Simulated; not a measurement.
## CdS: pressure and energy above lowest point against volume scale

Free energy against uniform scaling of the volume at fixed shape and fractions; periodic cell, basis, potentials, k mesh and filling as listed. The results are calculated, by an electronic-structure code.

The cell before it is scaled or strained (space group Pmmn, No. 59):
```
cell vectors (Å)
   3.8984     0.0000     0.0000
   0.0000     5.5115     0.0000
   0.0000     0.0000     3.8981
atoms (fractions of the cell vectors)
Cd  0.50000  0.50000  0.24303
Cd  0.00000  0.00000  0.75697
S   0.50000  0.00000  0.25516
S   0.00000  0.50000  0.74484
```

Settings of every row: functional PBEsol; dispersion none; potentials PAW; wave cutoff 462.59 eV; density cutoff 1850.4 eV; k mesh 6x4x6; k shift 0x0x0; occupations fixed; smearing width 0 eV; spin none.

Limits: coarse k mesh, up to 40 meV an atom off; the cell comes from a prototype or a list of computed structures and needn't be the stable phase.

```
row  volume scale  V (Å³/atom)  pressure (GPa)  energy above lowest point (meV/atom)
  1          0.88       18.426            6.32                                  20.6
  2          0.92       19.264            1.77                                     0
  3          0.96       20.101               ?                                     ?
  4             1       20.939           -4.59                                  17.5
  5          1.04       21.776           -6.77                                  47.4
  6          1.08       22.614           -8.47                                  87.5
  7          1.12       23.451           -9.78                                 135.3
```

Question: what pressure and energy above lowest point should row 3 give?

Worked fit of pressure. Take u = (V_r/V)^(2/3) − 1 with V_r = 21.358 Å³ an atom, which is twice the finite (Eulerian) strain; such expansions in the strain, on which the Birch-Murnaghan equation of state is built, carry the rest volume and the bulk modulus. The shown rows have u = 0.10345, 0.07121, 0.0133, -0.01284, -0.03738, -0.06042. Least squares give pressure = −5.749 + 83.286 × u + 292.13 × u² + 295.4 × u³ GPa; a parabola predicts inner rows, each left out in turn, worse (root mean square 0.051 against 0.0016 GPa). All shown rows lie on it to the printed digit. The pressure vanishes at u = 0.0570, or V = 19.65 Å³ an atom, and there the bulk modulus at fixed shape and fractions is B = −V dP/dV = (2/3)(1 + u) dP/du = 84.2 GPa. Letting shape and atoms relax would as a rule lower it, by much in layered, chain or molecular crystals. The withheld row has u = 0.04127, so the fit gives −5.749 + 83.286 × (0.04127) + 292.13 × (0.04127)² + 295.4 × (0.04127)³ = -1.79 GPa.

The calculation gave -1.8 GPa. The fit lies 0.01 GPa (0.062 % of the column's range) above it, one unit of the last digit.

Worked fit of energy above lowest point. Take u = (V_r/V)^(2/3) − 1 with V_r = 21.358 Å³ an atom, which is twice the finite (Eulerian) strain; such expansions in the strain, on which the Birch-Murnaghan equation of state is built, carry the rest volume and the bulk modulus. The shown rows have u = 0.10345, 0.07121, 0.0133, -0.01284, -0.03738, -0.06042. Least squares give energy above lowest point = 31.06 − 1149.59 × u + 9754 × u² + 3687 × u³ meV/atom; a parabola predicts inner rows, each left out in turn, worse (root mean square 0.63 against 0.042 meV/atom). All shown rows lie on it to the printed digit. Its lowest point lies at u = 0.0571, or V = 19.65 Å³ an atom, and the curvature there gives the bulk modulus at fixed shape and fractions, B = (4/9)(1 + u)² E″(u)/V = 84.1 GPa. Letting shape and atoms relax would as a rule lower it, by much in layered, chain or molecular crystals. The withheld row has u = 0.04127, so the fit gives 31.06 − 1149.59 × (0.04127) + 9754 × (0.04127)² + 3687 × (0.04127)³ = 0.5 meV/atom.

The calculation gave 0.5 meV/atom. The fit meets it to the printed digit.

Cost: 7 timed runs behind this (inputs of 4 atoms) needed 4.8 to 6 s of wall time each (median 5 s), on one thread of Intel Xeon Platinum 8259CL (Skylake/Cascade Lake). The hosts were shared, so the times are rough. The program was a development build.
